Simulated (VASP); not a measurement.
# CsI (Fm-3m) in VASP: a series of runs, part 2 of 3

VASP 6.6.1.

## Step 3: Atomic charges, HSE03

File POSCAR:

```
CsI
1.0
    0.0000000000      3.9050812520      3.9050812520
    3.9050812520      0.0000000000      3.9050812520
    3.9050812520      3.9050812520      0.0000000000
Cs I
1 1
Direct
    0.0000000000      0.0000000000      0.0000000000
    0.5000000000      0.5000000000      0.5000000000
```

File INCAR.step1:

```
SYSTEM = CsI
PREC     = Accurate       ! precision mode
ENCUT    = 520            ! plane-wave cutoff, eV
EDIFF    = 1E-5           ! SCF threshold, eV
ISMEAR   = 0              ! smearing method
SIGMA    = 0.01           ! smearing width, eV
LREAL    = .False.        ! projectors in reciprocal space
LASPH    = .True.         ! aspherical terms in the spheres
NELM     = 60             ! most SCF steps
ALGO     = Normal         ! electronic algorithm
ISIF     = 2              ! what is computed and relaxed
LWAVE    = .True.         ! write WAVECAR
LCHARG   = .False.        ! write CHGCAR
GGA      = PE             ! functional
```

File INCAR.step2:

```
SYSTEM = CsI
PREC     = Accurate       ! precision mode
ENCUT    = 520            ! plane-wave cutoff, eV
EDIFF    = 1E-6           ! SCF threshold, eV
ISMEAR   = 0              ! smearing method
SIGMA    = 0.01           ! smearing width, eV
LREAL    = .False.        ! projectors in reciprocal space
LASPH    = .True.         ! aspherical terms in the spheres
NELM     = 60             ! most SCF steps
ALGO     = Normal         ! electronic algorithm
ISIF     = 2              ! what is computed and relaxed
LWAVE    = .False.        ! write WAVECAR
LCHARG   = .False.        ! write CHGCAR
GGA      = PE             ! functional
LHFCALC  = .True.         ! exact exchange
HFSCREEN = 0.3            ! screening, 1/A
PRECFOCK = Fast         
LORBIT   = 10             ! projections on sites
ISTART   = 1
```

File KPOINTS:

```
regular mesh
0
Gamma
  4 4 4
  0 0 0
```

Potentials or basis: VASP PAW PBE potentials, release 64 (Cs_sv, I).

The run is started by

```console
cat potpaw_PBE.64/Cs_sv/POTCAR potpaw_PBE.64/I/POTCAR > POTCAR
cp INCAR.step1 INCAR
mpirun -np 1 vasp_std > vasp.out
cp INCAR.step2 INCAR
mpirun -np 1 vasp_std > vasp.out
```

OUTCAR:

```text
SYSTEM = CsI
   PREC = Accurate
   ENCUT = 520
   EDIFF = 1E-6
   ISMEAR = 0
   LREAL = .False.
   LASPH = .True.
   NELM = 60
   ISIF = 2
   GGA = PE
   LHFCALC = .True.
   HFSCREEN = 0.3
   PRECFOCK = Fast
   LORBIT = 10
   ISTART = 1

 ion  position               nearest neighbor table
   1  0.000  0.000  0.000-
   2  0.500  0.500  0.500-

  LATTYP: Found a face centered cubic cell.
 ALAT       =     7.8101625040

  Lattice vectors:

 A1 = (   0.0000000000,   3.9050812520,   3.9050812520)
 A2 = (   3.9050812520,   0.0000000000,   3.9050812520)
 A3 = (   3.9050812520,   3.9050812520,   0.0000000000)

Analysis of symmetry for initial positions (statically):
=====================================================================
 Subroutine PRICEL returns:
 Original cell was already a primitive cell.

 Routine SETGRP: Setting up the symmetry group for a
 face centered cubic supercell.

 Subroutine GETGRP returns: Found 48 space group operations
 (whereof 48 operations were pure point group operations)
 out of a pool of 48 trial point group operations.

The static configuration has the point symmetry O_h .

Analysis of symmetry for dynamics (positions and initial velocities):
=====================================================================
 Subroutine PRICEL returns:
 Original cell was already a primitive cell.

 Routine SETGRP: Setting up the symmetry group for a
 face centered cubic supercell.

 Subroutine GETGRP returns: Found 48 space group operations
 (whereof 48 operations were pure point group operations)
 out of a pool of 48 trial point group operations.

The dynamic configuration has the point symmetry O_h .

 Subroutine INISYM returns: Found 48 space group operations
 (whereof 48 operations are pure point group operations),
 and found     1 'primitive' translations

----------------------------------------------------------------------------------------
[... 120 lines left out ...]
 NGX is ok and might be reduce to    42
  NGX = 24; NGY = 24; NGZ = 24

 number of electron      15.9999998 magnetization

 Free energy of the ion-electron system (eV)
  ---------------------------------------------------
  ext. energy  EPLUGINS =         0.00000000
  ---------------------------------------------------
  free energy    TOTEN  =        -6.20465941 eV

  energy without entropy =       -6.20465941  energy(sigma->0) =       -6.20465941

 E-fermi :  -1.2788     XC(G=0):  -5.8109

 val. band max:       -1.3468832450   @ k =   0.0000   0.0000   0.0000
 cond. band min:       3.2963196150   @ k =   0.0000   0.0000   0.0000
 fundamental gap:      4.6432028600
 Fermi energy:        -1.2787793088

 k-point     1 :       0.0000    0.0000    0.0000
  band No.  band energies     occupation
      1     -22.6580      2.00000
      2     -12.3391      2.00000
      3      -8.4831      2.00000
      4      -8.4831      2.00000
      5      -8.4831      2.00000
      6      -1.3469      2.00000
      7      -1.3469      2.00000
      8      -1.3469      2.00000
      9       3.2963      0.00000
     10       5.1230      0.00000
     11       5.1230      0.00000
     12       5.1230      0.00000
[... 91 lines left out ...]
 k-point     8 :      -0.2500    0.5000    0.2500
  band No.  band energies     occupation
      1     -22.6472      2.00000
      2     -12.3257      2.00000
      3      -8.5975      2.00000
      4      -8.5975      2.00000
      5      -8.4591      2.00000
      6      -1.7719      2.00000
      7      -1.5716      2.00000
      8      -1.5716      2.00000
      9       5.1303      0.00000
     10       5.1304      0.00000
     11       6.1935      0.00000
     12       6.3518      0.00000

------------------------ aborting loop because EDIFF is reached ----------------------------------------

  FORCE on cell =-STRESS in cart. coord.  units (eV):
  Direction    XX          YY          ZZ          XY          YZ          ZX
  --------------------------------------------------------------------------------------
  -------------------------------------------------------------------------------------
  Total        0.0134169      0.0134169      0.0134169     -0.0000000     -0.0000000      0.0000000
  in kB        0.1804862      0.1804862      0.1804862     -0.0000000     -0.0000000      0.0000000
  external PRESSURE =       0.1804862 kB  Pullay stress =       0.0000000 kB

 VOLUME and BASIS-vectors are now :
 -----------------------------------------------------------------------------
  energy-cutoff  :      520.00
  volume of cell :      119.10
      direct lattice vectors                 reciprocal lattice vectors
     0.000000000  3.905081252  3.905081252    -0.128038309  0.128038309  0.128038309
     3.905081252  0.000000000  3.905081252     0.128038309 -0.128038309  0.128038309
     3.905081252  3.905081252  0.000000000     0.128038309  0.128038309 -0.128038309

 POSITION                                       TOTAL-FORCE (eV/Angst)
 -----------------------------------------------------------------------------------
      0.00000      0.00000      0.00000         0.000000     -0.000000      0.000000
      3.90508      3.90508      3.90508        -0.000000      0.000000     -0.000000
 -----------------------------------------------------------------------------------
    total drift:                               -0.000004     -0.000005     -0.000005

  FREE ENERGIE OF THE ION-ELECTRON SYSTEM (eV)
  ---------------------------------------------------
  free  energy   TOTEN  =        -6.2046594111 eV

  energy  without entropy=       -6.2046594111  energy(sigma->0) =       -6.20465941

 total charge

# of ion       s       p       d       tot
------------------------------------------
    1        2.140   4.738   0.021   6.900
    2        1.494   2.917   0.001   4.411
--------------------------------------------------
tot          3.634   7.655   0.022  11.312
```

OUTCAR.step1:

```text
SYSTEM = CsI
   PREC = Accurate
   ENCUT = 520
   EDIFF = 1E-5
   ISMEAR = 0
   LREAL = .False.
   LASPH = .True.
[... 324 lines left out ...]
      0.00000      0.00000      0.00000        -0.000000      0.000000      0.000000
      3.90508      3.90508      3.90508         0.000000     -0.000000     -0.000000
 -----------------------------------------------------------------------------------
    total drift:                               -0.000000     -0.000000     -0.000000

  FREE ENERGIE OF THE ION-ELECTRON SYSTEM (eV)
  ---------------------------------------------------
  free  energy   TOTEN  =        -5.5061664855 eV

  energy  without entropy=       -5.5061664855  energy(sigma->0) =       -5.50616649
```

OSZICAR.step1:

```text
N       E                     dE             d eps       ncg     rms          rms(c)
DAV:   1     0.966155463570E+02    0.96616E+02   -0.59964E+03   192   0.106E+03
DAV:   2     0.187559102242E+01   -0.94740E+02   -0.88023E+02   308   0.164E+02
DAV:   3    -0.552402413770E+01   -0.73996E+01   -0.73717E+01   244   0.544E+01
DAV:   4    -0.564620363179E+01   -0.12218E+00   -0.12216E+00   224   0.824E+00
DAV:   5    -0.564783067193E+01   -0.16270E-02   -0.16270E-02   244   0.106E+00    0.160E+00
DAV:   6    -0.550557017776E+01    0.14226E+00   -0.21220E-01   208   0.198E+00    0.123E+00
DAV:   7    -0.549194327399E+01    0.13627E-01   -0.16501E-01   236   0.179E+00    0.679E-01
DAV:   8    -0.550421800866E+01   -0.12275E-01   -0.13912E-02   196   0.735E-01    0.794E-02
DAV:   9    -0.550594940783E+01   -0.17314E-02   -0.23806E-03   220   0.285E-01    0.960E-02
DAV:  10    -0.550614673036E+01   -0.19732E-03   -0.19977E-04   208   0.968E-02    0.159E-02
DAV:  11    -0.550615963449E+01   -0.12904E-04   -0.75006E-05   220   0.472E-02    0.514E-03
DAV:  12    -0.550616648555E+01   -0.68511E-05   -0.12275E-05   188   0.252E-02
   1 F= -.55061665E+01 E0= -.55061665E+01  d E =-.247005E-50
```

It took 3 min on 1 thread of Intel Xeon Platinum 8488C (Sapphire Rapids), shared host; peak memory 0.36 GiB.

What came out:

```
Free energy                                           : -6.2047 eV
Pressure                                              : 0.0 GPa
Band gap on the k mesh                                : 4.64 eV, direct
Valence electrons inside the program's atomic spheres : Cs 6.90; I 4.41
```

Levels at points of the mesh, in eV from the valence-band top:
| k point | band 5 | band 6 | band 7 | band 8 | band 9 | band 10 | band 11 | band 12 |
| --- | --- | --- | --- | --- | --- | --- | --- | --- |
| (0.00, 0.00, 0.00) | -7.14 | 0.00 | 0.00 | 0.00 | 4.64 | 6.47 | 6.47 | 6.47 |
| (0.50, 0.00, 0.00) | -7.08 | -0.78 | -0.33 | -0.33 | 6.59 | 7.15 | 8.27 | 8.27 |
| (0.50, 0.50, 0.00) | -7.20 | -0.30 | -0.10 | -0.10 | 5.21 | 6.70 | 7.89 | 8.28 |

Caveat: the PAW data sets were made with another functional, which shifts forces and pressure a little; spin-orbit coupling is left out, which moves the levels of the heavy elements.

## Step 4: Relaxation of cell and atoms, PBEsol+D3

File INCAR:

```
SYSTEM = CsI
ALGO = Normal
EDIFF = 1E-7
EDIFFG = -0.02
ENCUT = 600
GGA = PS
IBRION = 2
ISIF = 3
ISMEAR = 0
IVDW = 11
LASPH = .True.
LCHARG = .False.
LREAL = .False.
LWAVE = .False.
NELM = 100
NSW = 40
PREC = Accurate
SIGMA = 0.1
```

File KPOINTS:

```
k-points
0
Gamma
  6 6 6
  0 0 0
```

POSCAR, as its differences from that of step 3:

```diff
@@ -7,4 +7,4 @@
 1 1
-Direct
+Cartesian
     0.0000000000      0.0000000000      0.0000000000
-    0.5000000000      0.5000000000      0.5000000000
+    3.9050812520      3.9050812520      3.9050812520
```

Potentials or basis: VASP PAW PBE potentials, release 54 (Cs_sv, I).

The run is started by

```console
cat potpaw_PBE.54/Cs_sv/POTCAR potpaw_PBE.54/I/POTCAR > POTCAR
mpirun -np 1 vasp_std > vasp.out
```

It took 86 s on 1 thread of Intel Xeon Platinum 8488C (Sapphire Rapids), shared host; peak memory 0.35 GiB.

Results (log left out):

- Free energy: -6.1047 eV
- Relaxed volume: 56.22 Å³/atom
- Relaxed cell: a = 5.418 Å, b = 5.418 Å, c = 5.418 Å, α = 60.00°, β = 60.00°, γ = 60.00°
- Space group after relaxing (to 0.05 Å): Fm-3m (No. 225)
- Energy gained by relaxing: 5.8 meV/atom
- Ionic steps: 3
- Pressure after relaxing: 0.0 GPa
- Band gap on the k mesh: 3.88 eV, direct
- Dispersion energy per atom: -0.166 eV

The path:
```tsv
step	energy change (eV)	largest force (eV/Å)	pressure (GPa)	volume (Å³)
1	0.0000	0.0000	-0.50	119.10
2	-0.0079	0.0000	-0.30	115.95
3	-0.0117	0.0000	-0.04	112.45
```

Final structure:
```cif
data_structure
_symmetry_space_group_name_H-M 'P 1'
_symmetry_Int_Tables_number 1
_cell_length_a 5.4178
_cell_length_b 5.4178
_cell_length_c 5.4178
_cell_angle_alpha 60.000
_cell_angle_beta 60.000
_cell_angle_gamma 60.000
_cell_volume 112.45
loop_
_atom_site_label
_atom_site_type_symbol
_atom_site_fract_x
_atom_site_fract_y
_atom_site_fract_z
_atom_site_occupancy
Cs1 Cs 0.00000 0.00000 0.00000 1
I1 I 0.50000 0.50000 0.50000 1
```

Levels at points of the mesh, in eV from the valence-band top:
| k point | band 6 | band 7 | band 8 | band 9 | band 10 | band 11 |
| --- | --- | --- | --- | --- | --- | --- |
| (0.00, 0.00, 0.00) | 0.00 | 0.00 | 0.00 | 3.88 | 5.60 | 5.60 |
| (0.50, 0.00, 0.00) | -0.88 | -0.39 | -0.39 | 5.85 | 6.40 | 7.44 |
| (0.50, 0.50, 0.00) | -0.30 | -0.10 | -0.10 | 4.33 | 5.94 | 7.01 |

Caveat: the PAW data sets were made with another functional, which shifts forces and pressure a little; spin-orbit coupling is left out, which moves the levels of the heavy elements.

(Continued in part 3 of 3.)
